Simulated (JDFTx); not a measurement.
# ThSb (Fm-3m) in JDFTx: reference runs

Reference runs on ThSb: the cell as given and a disturbed copy.

Program: JDFTx 1.7.0 (patched build). These are calculated values, not measurements. Logs are shortened: lines on timing, memory, paths and dates and some standing lists are left out, and cuts for length are marked. The log counts tension as positive stress, the text compression.

**1. Starting point**

Symmetry: Fm-3m, No. 225, cubic system. Conventional cell: a = 6.318 Å, b = 6.318 Å, c = 6.318 Å, α = 90.00°, β = 90.00°, γ = 90.00°. Th (site symmetry m-3m) is surrounded by 6 Sb at 3.16 Å. Sb (site symmetry m-3m) is surrounded by 6 Th at 3.16 Å.

**2. Single point, PBE**

ThSb.in reads:

```
lattice \
    0.0000000000     5.9696448277     5.9696448277 \
    5.9696448277     0.0000000000     5.9696448277 \
    5.9696448277     5.9696448277     0.0000000000
coords-type Lattice
ion Th     0.0000000000     0.0000000000     0.0000000000 1
ion Sb     0.5000000000     0.5000000000     0.5000000000 1

ion-species pseudo/Th.upf
ion-species pseudo/Sb.upf
elec-cutoff 40 320
elec-ex-corr gga-PBE
kpoint-folding 7 7 7
elec-smearing Fermi 0.0018374661
elec-n-bands 26
electronic-SCF nIterations 100 energyDiffThreshold 1e-09
electronic-minimize nIterations 30 energyDiffThreshold 1e-7
converge-empty-states yes
forces-output-coords Cartesian

dump-name run.$VAR
dump End Ecomponents EigStats BandEigs Kpoints Forces Stress
```

Potentials or basis: unnamed-code-NC-SR-PBE (Th) + PseudoDojo-SR-PBE-0.5-standard (Sb) with smoothed tails.

Launch:

```
> jdftx -c 1 -i ThSb.in -o ThSb.out
```

Standard output:

```text
[... set-up lines left out ...]
LCAOMinimize: Iter:   0  F: -251.0721257130710455  |grad|_K:  4.711e-03  alpha:  1.000e+00
	FillingsUpdate:  mu: +0.468055300  nElectrons: 37.000000
LCAOMinimize: Iter:   1  F: -251.1095551257585043  |grad|_K:  4.236e-03  alpha:  8.508e-02  linmin: -1.491e-01  cgtest:  9.622e-01
LCAOMinimize: Encountered beta<0, resetting CG.
[... 20 lines of inner loops ...]
LCAOMinimize: Iter:   8  F: -251.2464270901129169  |grad|_K:  1.161e-07  alpha:  9.124e-01  linmin:  1.055e-03  cgtest: -9.041e-03
	FillingsUpdate:  mu: +0.565082765  nElectrons: 37.000000
LCAOMinimize: Iter:   9  F: -251.2464270902156898  |grad|_K:  2.477e-08  alpha:  7.630e-01  linmin: -6.299e-03  cgtest:  5.746e-02
LCAOMinimize: Converged (|Delta F|<1.000000e-06 for 2 iters).

-------- Electronic minimization -----------
Will mix electronic density at each iteration.
	FillingsUpdate:  mu: +0.565082765  nElectrons: 37.000000
	FillingsUpdate:  mu: +0.552442405  nElectrons: 37.000000
SCF: Cycle:  0   F: -251.281916841082676   dF: -3.549e-02   |Residual|: 3.130e-02   |deigs|: 3.969e-03
	FillingsUpdate:  mu: +0.549401520  nElectrons: 37.000000
SCF: Cycle:  1   F: -251.283368146765582   dF: -1.451e-03   |Residual|: 1.568e-02   |deigs|: 7.936e-03
	FillingsUpdate:  mu: +0.547679153  nElectrons: 37.000000
SCF: Cycle:  2   F: -251.283657040608915   dF: -2.889e-04   |Residual|: 5.417e-03   |deigs|: 6.189e-03
	FillingsUpdate:  mu: +0.548050820  nElectrons: 37.000000
SCF: Cycle:  3   F: -251.283668401174310   dF: -1.136e-05   |Residual|: 2.547e-03   |deigs|: 1.550e-03
	FillingsUpdate:  mu: +0.547701482  nElectrons: 37.000000
SCF: Cycle:  4   F: -251.283680708825045   dF: -1.231e-05   |Residual|: 4.974e-04   |deigs|: 1.112e-03
	FillingsUpdate:  mu: +0.547718750  nElectrons: 37.000000
SCF: Cycle:  5   F: -251.283683692150618   dF: -2.983e-06   |Residual|: 3.781e-04   |deigs|: 1.883e-04
	FillingsUpdate:  mu: +0.547666269  nElectrons: 37.000000
SCF: Cycle:  6   F: -251.283685628219956   dF: -1.936e-06   |Residual|: 8.990e-05   |deigs|: 1.356e-04
	FillingsUpdate:  mu: +0.547662262  nElectrons: 37.000000
SCF: Cycle:  7   F: -251.283686842470843   dF: -1.214e-06   |Residual|: 8.503e-05   |deigs|: 6.925e-06
	FillingsUpdate:  mu: +0.547652442  nElectrons: 37.000000
SCF: Cycle:  8   F: -251.283687581873977   dF: -7.394e-07   |Residual|: 4.137e-05   |deigs|: 2.323e-05
	FillingsUpdate:  mu: +0.547650468  nElectrons: 37.000000
SCF: Cycle:  9   F: -251.283687971765744   dF: -3.899e-07   |Residual|: 4.323e-05   |deigs|: 1.684e-05
	FillingsUpdate:  mu: +0.547647018  nElectrons: 37.000000
SCF: Cycle: 10   F: -251.283688229555850   dF: -2.578e-07   |Residual|: 2.304e-05   |deigs|: 7.623e-06
	FillingsUpdate:  mu: +0.547643920  nElectrons: 37.000000
SCF: Cycle: 11   F: -251.283688410581959   dF: -1.810e-07   |Residual|: 2.541e-05   |deigs|: 7.793e-06
	FillingsUpdate:  mu: +0.547642162  nElectrons: 37.000000
SCF: Cycle: 12   F: -251.283688527855816   dF: -1.173e-07   |Residual|: 2.428e-05   |deigs|: 4.479e-06
	FillingsUpdate:  mu: +0.547641422  nElectrons: 37.000000
SCF: Cycle: 13   F: -251.283688612903092   dF: -8.505e-08   |Residual|: 3.076e-05   |deigs|: 2.407e-06
	FillingsUpdate:  mu: +0.547641779  nElectrons: 37.000000
SCF: Cycle: 14   F: -251.283688668464521   dF: -5.556e-08   |Residual|: 3.915e-05   |deigs|: 2.487e-06
	FillingsUpdate:  mu: +0.547640572  nElectrons: 37.000000
SCF: Cycle: 15   F: -251.283688707236848   dF: -3.877e-08   |Residual|: 4.010e-05   |deigs|: 3.573e-06
	FillingsUpdate:  mu: +0.547640305  nElectrons: 37.000000
SCF: Cycle: 16   F: -251.283688731354090   dF: -2.412e-08   |Residual|: 4.332e-05   |deigs|: 1.799e-06
	FillingsUpdate:  mu: +0.547641628  nElectrons: 37.000000
SCF: Cycle: 17   F: -251.283688752158810   dF: -2.080e-08   |Residual|: 5.727e-05   |deigs|: 5.039e-06
	FillingsUpdate:  mu: +0.547643444  nElectrons: 37.000000
SCF: Cycle: 18   F: -251.283688760699505   dF: -8.541e-09   |Residual|: 7.386e-05   |deigs|: 5.380e-06
	FillingsUpdate:  mu: +0.547632131  nElectrons: 37.000000
SCF: Cycle: 19   F: -251.283688781651392   dF: -2.095e-08   |Residual|: 1.338e-05   |deigs|: 3.116e-05
	FillingsUpdate:  mu: +0.547635928  nElectrons: 37.000000
SCF: Cycle: 20   F: -251.283688785221614   dF: -3.570e-09   |Residual|: 2.844e-05   |deigs|: 1.028e-05
	FillingsUpdate:  mu: +0.547634408  nElectrons: 37.000000
SCF: Cycle: 21   F: -251.283688790046170   dF: -4.825e-09   |Residual|: 2.139e-05   |deigs|: 4.419e-06
	FillingsUpdate:  mu: +0.547639938  nElectrons: 37.000000
SCF: Cycle: 22   F: -251.283688786609787   dF: +3.436e-09   |Residual|: 6.015e-05   |deigs|: 1.480e-05
	FillingsUpdate:  mu: +0.547639539  nElectrons: 37.000000
SCF: Cycle: 23   F: -251.283688788845609   dF: -2.236e-09   |Residual|: 5.946e-05   |deigs|: 1.365e-06
	FillingsUpdate:  mu: +0.547642385  nElectrons: 37.000000
SCF: Cycle: 24   F: -251.283688783898413   dF: +4.947e-09   |Residual|: 7.886e-05   |deigs|: 7.858e-06
	FillingsUpdate:  mu: +0.547626780  nElectrons: 37.000000
SCF: Cycle: 25   F: -251.283688799087798   dF: -1.519e-08   |Residual|: 1.791e-05   |deigs|: 4.242e-05
	FillingsUpdate:  mu: +0.547629294  nElectrons: 37.000000
SCF: Cycle: 26   F: -251.283688800682455   dF: -1.595e-09   |Residual|: 4.989e-06   |deigs|: 7.006e-06
	FillingsUpdate:  mu: +0.547629213  nElectrons: 37.000000
SCF: Cycle: 27   F: -251.283688801421619   dF: -7.392e-10   |Residual|: 4.929e-06   |deigs|: 4.705e-07
	FillingsUpdate:  mu: +0.547628961  nElectrons: 37.000000
SCF: Cycle: 28   F: -251.283688802109452   dF: -6.878e-10   |Residual|: 5.449e-06   |deigs|: 9.124e-07
SCF: Converged (|Delta E|<1.000000e-09 for 2 iters).

Setting wave functions to eigenvectors of Hamiltonian
Converging empty states (this may take a while):
EmptyStates: None of the convergence criteria satisfied.
|deigs|: 7.168e-06

# Stress tensor in Cartesian coordinates [Eh/a0^3]:
[  -7.2452e-05            0            0  ]
[            0  -7.2452e-05            0  ]
[            0            0  -7.2452e-05  ]

# Ionic positions in lattice coordinates:
ion Th   0.000000000000000   0.000000000000000   0.000000000000000 1
ion Sb   0.500000000000000   0.500000000000000   0.500000000000000 1

# Forces in Cartesian coordinates:
force Th   0.000000000000000  -0.000000000000000  -0.000000000000000 1
force Sb   0.000000000000000  -0.000000000000000   0.000000000000000 1

# Energy components:
   Eewald =     -166.2532290080773976
       EH =       60.5042518792124255
     Eloc =     -199.1210734996239466
      Enl =      -33.7317722634423092
      Exc =      -40.7863920155650703
 Exc_core =       13.2041669557216643
       KE =      114.9008052110114164
-------------------------------------
     Etot =     -251.2832427407631712
       TS =        0.0004460613462818
-------------------------------------
        F =     -251.2836888021094524

IonicMinimize: Iter:   0  F: -251.283688802109452  |grad|_K:        nan
IonicMinimize: None of the convergence criteria satisfied after 0 iterations.

#--- Lowdin population analysis ---
# oxidation-state Th +0.009
# oxidation-state Sb +0.032

Dumping 'run.eigStats' ...
	eMin: -2.559486 at state 14 ( [ +0.000000 +0.428571 +0.428571 ] spin 0 )
	HOMO: +0.546773 at state 0 ( [ +0.000000 +0.000000 +0.000000 ] spin 0 )
	mu  : +0.547631
	LUMO: +0.547831 at state 6 ( [ +0.000000 +0.142857 +0.428571 ] spin 0 )
	eMax: +0.646934 at state 18 ( [ +0.142857 +0.428571 -0.428571 ] spin 0 )
	HOMO-LUMO gap: +0.001058
	Optical gap  : +0.009612 at state 1 ( [ +0.000000 +0.000000 +0.142857 ] spin 0 )
WARNING: the last solve of the electrons (or of bands or displaced states from it) ended unconverged.
Done!
```

It took 4.9 min on 1 thread of Arm Neoverse V2, shared host; peak memory 0.2 GiB.

What came out:

```
Free energy            : -6837.7775 eV
Pressure               : 2.1 GPa
Band gap on the k mesh : none (metal or under the smearing width)
```

Caveat: the empty levels aren't tightly converged; spin-orbit coupling is left out, which moves the levels of the heavy elements.

**3. Single point, PBE (atoms moved at random, drawn with an rms of 0.05 Å)**

ThSb.in: that of step 2 with these lines changed.

```diff
@@ -5,4 +5,4 @@
 coords-type Lattice
-ion Th     0.0000000000     0.0000000000     0.0000000000 1
-ion Sb     0.5000000000     0.5000000000     0.5000000000 1
+ion Th    -0.0211040000     0.0092330000     0.0010290000 1
+ion Sb     0.5031530000     0.4964320000     0.5102530000 1
 
@@ -21,2 +21,2 @@
 dump-name run.$VAR
-dump End Ecomponents EigStats BandEigs Kpoints Forces Stress
+dump End Ecomponents EigStats BandEigs Kpoints Forces Stress ElecDensity Dtot KEdensity
```

Potentials or basis: unnamed-code-NC-SR-PBE (Th) + PseudoDojo-SR-PBE-0.5-standard (Sb) with smoothed tails.

Launch:

```
> jdftx -c 1 -i ThSb.in -o ThSb.out
```

It took 41 min on 1 thread of Arm Neoverse V2, shared host; peak memory 1.1 GiB.

The run converged. Its results:

| Item | Value |
| --- | --- |
| Free energy | -6837.7288 eV |
| Pressure | 2.5 GPa |
| Largest force | 0.872 eV/Å |
| Band gap on the k mesh | none (metal or under the smearing width) |

Forces in eV/Å, atoms in the order of the input:
```
Th  -0.085  0.824  0.272
Sb   0.084 -0.824 -0.272
```

Stress tensor (GPa, compression positive):
```
 2.07  0.04  0.01
 0.04  3.18 -0.13
 0.01 -0.13  2.18
```

Levels at points of the mesh, in eV from the Fermi level:
```csv
k point,band 14,band 15,band 16,band 17,band 18,band 19,band 20,band 21,band 22,band 23
"(0.00, 0.00, 0.00)",-17.97,-10.48,-1.27,-1.26,-1.25,-0.02,0.02,0.03,0.90,0.91
```

Caveat: spin-orbit coupling is left out, which moves the levels of the heavy elements.
